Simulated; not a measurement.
(001) slab cut from the bulk of NbP, 15 Å of vacuum:

```
CELL_PARAMETERS angstrom
3.32025 0.00000 0.00000
0.00000 3.32025 0.00000
0.00000 0.00000 25.36171
ATOMIC_POSITIONS crystal
P 0.00000 0.00000 0.29572
Nb 0.00000 0.50000 0.37040
P 0.50000 0.00000 0.40701
Nb 0.00000 0.00000 0.48169
P 0.50000 0.50000 0.51831
Nb 0.50000 0.00000 0.59299
P 0.00000 0.50000 0.62960
Nb 0.50000 0.50000 0.70428
```

Theory: DFT PBEsol, scalar-relativistic, plane waves, PAW. Settings: cutoff 420 eV, Γ-centred mesh 10×10×1 on the computed 8-atom cell, Gaussian smearing of 0.10 eV; no spin polarisation. A dipole correction removes the field between periodic images along c.

This base run converges in 10 iterations with a largest force of 1.275 eV/Å and a work function of 3.84 eV on the top face.

One setting at a time is then changed, some of them on purpose to poor values; changes count from the base run, energies are extrapolated to zero smearing, γ keeps the base's bulk energy, atoms stay where they are, and risky runs are capped at 50 to 100 iterations.

(1) What happens with the slab thickened to 16 atoms (same faces, atoms at the bulk's places)?

(2) What happens with k mesh 10×10×3?

(3) What happens with cutoff 550 eV?

(4) What happens with at most 5 SCF iterations?

(5) What happens with field of -0.3 V/Å along c?

Results:

(1) It converges in 11 iterations; ΔE (meV/atom) -388.7, Δγ (J/m²) +0.003, Δφ top (eV) 0.00, largest force (eV/Å) 1.277.

(2) It converges in 10 iterations; ΔE (meV/atom) 0.0, Δγ (J/m²) 0.000, Δφ top (eV) 0.00, largest force (eV/Å) 1.275, largest change of a force (eV/Å) 0.000.

(3) It converges in 10 iterations; ΔE (meV/atom) -0.4, Δφ top (eV) 0.00, largest force (eV/Å) 1.276, largest change of a force (eV/Å) 0.000.

(4) It doesn't converge (5 iterations).

(5) It converges in 12 iterations; ΔE (meV/atom) -0.4, largest force (eV/Å) 1.260, largest change of a force (eV/Å) 0.023.

Cost: 9 runs of about 4.2 core-minutes in all, on Intel Xeon 6975P-C (Granite Rapids) (shared hosts).